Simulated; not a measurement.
# CeSi2Pd2: relaxation of cell and atoms with PBE

The system is CeSi2Pd2.

```
Ce Pd Si
1.0
    -2.11782    2.11782    4.95309
     2.11782   -2.11782    4.95309
     2.11782    2.11782   -4.95309
Ce Pd Si
1 2 2
Cartesian
  0.0000 0.0000 0.0000
  0.0000 2.1178 2.4765
  2.1178 0.0000 2.4765
  0.0000 0.0000 3.7733
  0.0000 0.0000 6.1329
```

The cell is a database's computed one.

```
Program             : unnamed code
Task                : relaxation of cell and atoms
Functional          : PBE
Potentials or basis : built-in PAW
Cutoff              : 420 eV (not typed: the program's choice for these potentials)
k mesh              : 9 × 9 × 9
Occupations         : fermi-dirac, width 0.05 eV
Spin                : collinear spin, ferromagnetic start
Starting moments    : [1.0, 0.0, 0.0, 0.0, 0.0] μB
```

- Relaxed volume: 17.75 Å³/atom
- Relaxed cell: a = 5.837 Å, b = 5.837 Å, c = 5.837 Å, α = 137.79°, β = 137.79°, γ = 61.22°
- Space group after relaxing (to 0.05 Å): I4/mmm (No. 139)
- Energy gained by relaxing: 1.4 meV/atom
- Ionic steps: 5
- Pressure after relaxing: 0.0 GPa
- Band gap on the k mesh: none (metal or under the smearing width)
- Net moment: 0.52 μB per cell
- Absolute moment: 0.55 μB per cell
- Site moments: Ce +0.49; Pd -0.00; Si -0.00 μB

The path:
```
step  energy change (eV)  largest force (eV/Å)  volume (Å³)
   1              0.0000                0.1073        88.86
   2             -0.0060                0.0606        88.84
   3             -0.0069                0.0151        88.72
   4             -0.0069                0.0003        88.77
   5             -0.0069                0.0002        88.77
```

Final structure:
```yaml
crystal:
  lattice:
    - [-2.10174, 2.10174, 5.02399]
    - [2.10174, -2.10174, 5.02399]
    - [2.10174, 2.10174, -5.02399]
  atoms:
    - { symbol: Ce, position: [0.00000, 0.00000, 0.00000] }
    - { symbol: Pd, position: [0.75000, 0.25000, 0.50000] }
    - { symbol: Pd, position: [0.25000, 0.75000, 0.50000] }
    - { symbol: Si, position: [0.38280, 0.38280, 0.00000] }
    - { symbol: Si, position: [0.61720, 0.61720, 0.00000] }
```

Levels at points of the mesh, in eV from the Fermi level:
Spin up:
| k point | band 26 | band 27 | band 28 | band 29 | band 30 | band 31 |
| --- | --- | --- | --- | --- | --- | --- |
| (0.00, 0.00, 0.00) | -1.16 | -1.16 | -0.61 | -0.17 | -0.17 | 0.18 |
Spin down:
```csv
k point,band 26,band 27,band 28,band 29,band 30,band 31
"(0.00, 0.00, 0.00)",-1.13,-1.13,-0.54,0.12,0.12,0.55
```

It took 2.4 min on 2 threads of Arm Neoverse V1, on a shared host, peak memory 0.7 GiB.

Caveat: the magnetic or orbital state may not be the lowest; the plane-wave basis is chosen anew once the cell has moved, so the energies of steps on either side of that aren't comparable; spin-orbit coupling is left out, which moves the levels of the heavy elements; without U or exact exchange the f levels are misplaced, which can close gaps and shift moments and volumes. The state reached can hang on the start; a lower one may exist.
